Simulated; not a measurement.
# KScO2: how the plane-wave cutoff moves the results

These are results of an electronic-structure code, DFT PBEsol, scalar-relativistic, plane waves, PAW, not measurements.

```yaml
crystal:
  lattice:
    - [1.59529, 0.91287, 6.08823]
    - [-1.61675, 0.92655, 6.09181]
    - [0.00111, -1.88325, 6.09669]
  atoms:
    - { symbol: K, position: [0.01253, 0.00254, 0.98077] }
    - { symbol: Sc, position: [0.51656, 0.49425, 0.49456] }
    - { symbol: O, position: [0.77000, 0.77483, 0.77578] }
    - { symbol: O, position: [0.19717, 0.25736, 0.22249] }
```

- Γ-centred k-mesh: 8×8×8
- occupation rule: Gaussian smearing, 0.02 eV
- spin treatment: unpolarised
- valence charge of the PAW sets: K 9, Sc 11, O 6

The atoms stay fixed while the plane-wave cutoff is varied. ΔE is the energy extrapolated to zero smearing, less that of the reference run (600 eV). The cell was strained and its atoms displaced at random, so that forces don't vanish. Pressure is positive in compression and holds a correction for the finite cutoff (Pulay stress).

(1) Tried: 200, 250, 300, 350, 420, 600 eV. From which plane-wave cutoff on does the energy per atom stay within 100, 10 and 1 meV of the reference?

## Answers

(1) 350 for 100 meV, 420 for 10 meV, none but the reference for 1 meV. The reference itself isn't shown to be converged. At 420 eV, where the energy is within 10 meV, force components already agree to within 0.001 eV/Å, where the largest force is 1.173 eV/Å.

```tsv
cutoff (eV)	ΔE (meV/atom)	P (GPa)	largest change of a force component (eV/Å)	gap on mesh (eV)	plane waves at Γ
200	3927	-5.91	0.691	3.528	357
250	1043	-2.80	0.276	3.364	477
300	245	-1.63	0.045	3.489	653
350	48.6	-1.63	0.007	3.494	793
420	3.12	-1.66	0.001	3.493	1087
600	0.00	-1.66	0.000	3.493	1839
```

Run times: 6 timed runs behind this (PBEsol single point; inputs of 4 atoms) needed 6.1 to 19 s of wall time each (median 9.2 s), on 2 threads (processor not recorded). The program was a development build.
